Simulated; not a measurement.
# BP: from supercell energies to defect levels (Li interstitial)

Computed with DFT PBE, scalar-relativistic, plane waves, PAW. Settings: 420 eV cutoff, 2×2×2 k-mesh, shifted by half a step, Gaussian smearing of 0.01 eV, collinear spin in charge 0 alone.

Host crystal, relaxed:

```
B P
1.0
     3.19974    0.00000    0.00000
    -1.59987    2.77106    0.00000
     0.00000    0.00000    5.30562
B P
2 2
Direct
  0.66667 0.33333 0.50038
  0.33333 0.66667 0.00038
  0.66667 0.33333 0.87462
  0.33333 0.66667 0.37462
```

The Li interstitial was set at (0.000, 0.000, 0.167) of the host cell, in a supercell of 36 sites (423 Å³), relaxed at fixed cell in each charge q, from a start with the atoms near it displaced at random. The host's Kohn–Sham gap is 1.08 eV and its static dielectric constant 9.2 (mean). For each charge: the supercell's free energy over the neutral one with q electrons exchanged at the valence band top, F(q) − F(0) + qE_v; the image-charge term; and the term that aligns the potential far from the defect with the host's.

| q | F(q) − F(0) + qE_v (eV) | image charge (eV) | alignment (eV) |
| --- | --- | --- | --- |
| +1 | -1.567 | 0.297 | 0.126 |
| 0 | 0.000 | 0.000 | 0.000 |

Question: Add the terms and find the levels between neighbouring charges, ε(q/q′) = [A(q′) − A(q)]/(q − q′), with and without the two corrections.

Answer: A(q): -1.144 eV for +1, 0.000 eV for 0.
```json
{"level": "(+1/0)", "corrected (eV over E_v)": "1.14", "uncorrected (eV)": "1.57"}
```

As a check, a point charge in a simple cubic cell of this volume has q²αe²/(2εL) = 0.295 q² eV (e² = 14.40 eV Å, α = 2.837, L = 7.51 Å); the shape of the real cell and the anisotropy of ε can change it somewhat. The term grows as q², so it pushes donor levels down and acceptor levels up.

Question: Which of these charges is lowest with the Fermi level at the valence band top, at mid-gap and at the conduction band bottom?

Answer: The line A(q) + qE_F that lies lowest gives the charge: +1 at E_F = 0.00 eV, +1 at E_F = 0.54 eV, +1 at E_F = 1.08 eV. (+1/0) falls outside this Kohn–Sham gap, so the change of charge isn't reached within it; the real gap is usually wider and may hold a localised level, while a level that comes from a carrier in the host's bands only marks the band edge and moves with it. In charge 0 the cell has partly filled levels, from a carrier spread over the host's bands, a defect level that the small cell broadens into a band, or a degenerate defect level, so the levels beside it are doubtful. In charge 0 the extra carrier may sit in the host's bands, sampled away from their edge; a term of -0.06 eV would put the level beside it at that edge (it also undoes corrections that don't apply to a spread carrier) and isn't included above. Charges beyond those computed could lie lower near the band edges.

Question: The neutral defect forms at 2.12 eV with atoms taken from and returned to the elements. What are the formation energies at those three Fermi levels, and what share of sites would hold the defect at 1200 K with E_F at mid-gap, if the host still stood at that temperature?

Answer: E_f = E_f(0) + A(q) + qE_F = 0.97, 1.51, 2.05 eV. In the dilute limit the share is exp(−E_f/k_BT) = exp(−1.510/0.1034) = 4.6×10⁻⁷, leaving out degeneracy and vibrational entropy. This is the Li-rich limit; a poorer supply of Li, or a competing compound of it, raises E_f. The small cell and the narrow Kohn–Sham gap leave errors of tenths of an eV or more, which change the share by orders of magnitude.

This wurtzite form isn't the usual stable structure of the compound.

Cost: 6 of the runs behind this needed 0.82 to 89 s of wall time each (median 4.6 s), on 1 to 8 threads of Arm Neoverse V1 (where recorded). Of these: PBE single point (36 atoms), 3.5 s on 4 threads; PBE relaxation (2 runs, 37 atoms), 48 to 89 s each on 4 threads. Launch command of the longest: `dft run input.yaml --threads 4 --pin off --max-ram 10240MiB --backend cpu --events-out ev --progress --plain --runs-dir out`. The times give a sense of scale, and aren't a controlled comparison. Some machines were shared, and the program was a development build.
